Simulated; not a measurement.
Input of a run:

Contents of input.yaml:

```yaml
crystal:
  lattice: { a: 4.07, b: 4.07, c: 4.07, alpha: 90.0, beta: 90.0, gamma: 90.0 }
  space_group: 225
  setting: { hermann_mauguin: Fm-3m }
  reduce_to_primitive: true
  atoms:
    - { symbol: Au, position: [0.0, 0.0, 0.0], spin: 0.5 }
kpoints:
  mp_grid: { grid: [11, 11, 11] }
scf:
  occupations: { method: fermi_dirac, width: 0.1 }
hamiltonian:
  xc: { exchange: pbe, correlation: lda }
  pseudopotentials: { kind: all_electron, datasets: crystal }
magnetization:
  spin_polarized: true
output:
  forces: true
  stress: true
  eigenvalues: true
  dos: { projected: false, de: 0.1, e_range: [-14, 6] }
  elf: true
  volumetric_format: npy
```

Potentials or basis: all-electron PAW datasets made for the crystal.

Launch:

```console
$ dft run input.yaml --threads 1 --pin off --max-ram 3072MiB --backend cpu --events-out ev --progress --plain --runs-dir out
```

**Question.** Estimate the pressure.

**Answer.** 28.0 GPa.

**Question.** Estimate the net moment.

**Answer.** 0.00 μB per cell.

States per cell in windows of 0.5 eV (zero at the Fermi level; states under -8 eV left out):
```
from (eV)    up  down
     -8.0  0.06  0.06
     -7.5  0.19  0.19
     -7.0  0.44  0.44
     -6.5  0.43  0.43
     -6.0  0.37  0.37
     -5.5  0.47  0.47
     -5.0  0.74  0.74
     -4.5  0.40  0.40
     -4.0  0.52  0.52
     -3.5  0.47  0.47
     -3.0  0.43  0.43
     -2.5  0.58  0.58
     -2.0  0.12  0.12
     -1.5  0.07  0.07
     -1.0  0.07  0.07
     -0.5  0.07  0.07
      0.0  0.07  0.07
      0.5  0.07  0.07
      1.0  0.07  0.07
      1.5  0.07  0.07
      2.0  0.07  0.07
      2.5  0.07  0.07
      3.0  0.07  0.07
      3.5  0.07  0.07
      4.0  0.05  0.05
      4.5  0.07  0.07
      5.0  0.10  0.10
      5.5  0.11  0.11
```

Caveat: the pressure on the cell as given is tens of GPa; the program warned that the printed levels may be off, so bands, gaps and densities of states are rough; the starting moments weren't kept. Spin-orbit coupling is left out, which matters for the levels of Au.

Run time: the run behind this took 22 s on one thread of Intel Xeon Platinum 8488C (Sapphire Rapids), with a peak memory of 0.53 GiB. The host was shared, and the program was a development build.
